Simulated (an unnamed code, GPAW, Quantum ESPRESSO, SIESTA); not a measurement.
YSb: programs and potentials compared

```
Sb Y
1.0
     0.00000    3.09500    3.09500
     3.09500    0.00000    3.09500
     3.09500    3.09500    0.00000
Sb Y
1 1
Direct
  0.00000 0.00000 0.00000
  0.50000 0.50000 0.50000
```

Alike in all runs: task band structure; functional PBEsol; k mesh 8 × 8 × 8; occupations fermi-dirac, width 0.05 eV; no spin polarisation; no spin-orbit coupling. Pressure is positive in compression and, in plane waves, holds the error of the finite cutoff, which the unnamed code's Pulay term estimates and takes out.

```tsv
program and potentials	plane-wave cutoff (eV)	notes	pressure (GPa)
Quantum ESPRESSO, GBRV 1.5 PBEsol	612	-	-2.30
SIESTA, files PseudoDojo sr-pbesol-0.4.1-standard, DZP (energy shift 0.003 Ry; two zetas on semicore shells)	-	atomic basis	-2.09
unnamed code, PAW datasets made for the crystal	240	-	?
unnamed code, all-electron LAPW, scalar-relativistic	-	-	-2.13
GPAW, PAW data sets generated for this functional	600	-	-2.35
```

Q: Estimate from the other rows what the run with the unnamed code, PAW datasets made for the crystal gave.

A: Pressure -2.14 GPa. The other rows, which needn't bracket it: pressure -2.35 to -2.09.

The unnamed code was a development build. The version of Quantum ESPRESSO was 7.5.
